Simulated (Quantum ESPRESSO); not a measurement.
TiPd:

```xyz
2
Lattice="2.8147 0.0000 0.0000 0.0000 2.8147 0.0000 0.0000 0.0000 3.8658" Properties=species:S:1:pos:R:3 pbc="T T T"
Pd    1.4074    1.4074    1.9329
Ti    0.0000    0.0000    0.0000
```

The cell comes from a database or a generator and needn't be the stable form of this composition.

| Property | Result |
| --- | --- |
| Program | Quantum ESPRESSO 7.5 |
| Task | relaxation of cell and atoms |
| Functional | PBEsol |
| Potentials or basis | GBRV 1.5 PBEsol |
| Cutoff | 612 eV |
| Density cutoff | 4898 eV |
| k mesh | 9 × 9 × 7 |
| Occupations | fermi-dirac, width 0.05 eV |
| Spin | no spin polarisation |

At the start: pressure -4.0 GPa; volume 15.31 Å³/atom.

Problem. How do energy, volume and symmetry change on relaxing?

Solution. Over 6 steps the energy falls by 4.3 meV/atom and the volume is 14.96 Å³/atom (-2.3 %); space group P4/mmm (No. 123, to 0.05 Å).

Step by step:
```csv
step,energy change (eV),largest force (eV/Å),pressure (GPa),volume (Å³)
1,0.0000,0.0000,-4.01,30.63
2,-0.0050,0.0000,-2.68,30.38
3,-0.0086,0.0000,0.13,29.88
4,-0.0086,0.0000,0.03,29.90
5,-0.0086,0.0000,-0.07,29.92
6,-0.0087,0.0000,-0.11,29.93
```

Final structure:
```xyz
2
Lattice="2.7975 0.0000 0.0000 0.0000 2.7975 0.0000 0.0000 0.0000 3.8241" Properties=species:S:1:pos:R:3 pbc="T T T"
Pd    1.3988    1.3988    1.9121
Ti    0.0000    0.0000    0.0000
```

Time and hardware: the PBEsol cell relaxation behind this (2 atoms in its input) took 1.9 min on 2 MPI ranks of Arm Neoverse V1. The host was shared with other jobs, which can slow a run.
